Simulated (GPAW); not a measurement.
Runs of GPAW 26.7.0 on BaTiO3. Symmetry: P4mm, No. 99, tetragonal system. The conventional cell has a = 4.000 Å, b = 4.000 Å, c = 4.018 Å, α = 90.00°, β = 90.00°, γ = 90.00°. Around Ba (site symmetry 4mm) lie 12 O at 2.79 to 2.88 Å. Around Ti (site symmetry 4mm) lie 6 O at 1.89 to 2.13 Å. O (site symmetry 2mm) has 2 Ti at 2.00 Å as nearest neighbours. Around O (site symmetry 4mm) lie 2 Ti at 1.89 to 2.13 Å. 

| task | level | potentials or basis | spin | cell | k mesh | band path | band points | spin axis theta (degrees) | spin axis phi (degrees) | soc after scf | gap on the mesh (eV) | pressure (GPa) | largest force (eV/Å) |
| --- | --- | --- | --- | --- | --- | --- | --- | --- | --- | --- | --- | --- | --- |
| single point | TB-mBJ | GPAW PAW data sets for LDA (gpaw-data 1.2.1), pw | off | as given | 6 × 6 × 6 | - | - | - | - | - | 2.55 | - | - |
| band structure | PBEint | PAW data sets generated in the run's folder for this functional, pw | SOC, no magnetisation | as given | 4 × 4 × 4 | GXMGZRAZ,XR,MA | 100 | 90 | 45 | second variation | 1.77 | -0.2 | 0.29 |
| band structure | optPBE-vdW | GPAW PAW data sets (gpaw-data 1.2.1), pw | SOC, no magnetisation | as given | 4 × 4 × 4 | GXMGZRAZ,XR,MA | 80 | 0 | 0 | second variation | (b) | - | (c) |
| single point | PBEsol | PAW data sets generated in the run's folder for this functional, pw | off | as given | 7 × 7 × 7 | - | - | - | - | - | 1.86 | -2.4 | 0.28 |
| relaxation of cell and atoms | PBEsol+D3 | PAW data sets generated in the run's folder for this functional, pw | off | relaxed | 5 × 5 × 5 | - | - | - | - | - | (a) | 0.1 | 0.02 |

Alike in all rows: cutoff (eV) 800; smearing fermi-dirac 0.05 eV.

**Question.** Fill in the values left out.

**Answer.** (a) 2.00; (b) 1.82; (c) 0.22.

Caveats: spin-orbit coupling is left out, which moves the levels of the heavy elements (some runs); the PAW data sets were made with another functional, which shifts forces and pressure a little (some runs); spin-orbit coupling was added after a scalar SCF, so levels and gaps hold it while energy, forces, pressure and moments don't (some runs); this program's spin-orbit splittings come out too wide for heavy elements (some runs); an odd mesh through Γ misses points on the zone boundary, where band edges often lie (some runs); a model potential gives levels but no total energy (some runs); the real-space grid changes only in steps as the cell moves (some runs).

A k mesh can miss the band edges, and rows without SOC leave out spin-orbit coupling on Ba.

Runs at the PBE level aren't shown here.

Wall times with 5 atoms in the input: optPBE-vdW band structure, 62 s; PBEint band structure, 75 s; PBEsol single point, 85 s; PBEsol+D3 cell relaxation, 7.8 min; TB-mBJ single point, 9.4 min. They ran on one thread of various AMD EPYC and Arm Neoverse processors. The times give a sense of scale, and aren't a controlled comparison. The hosts were shared with other jobs, which can slow a run.
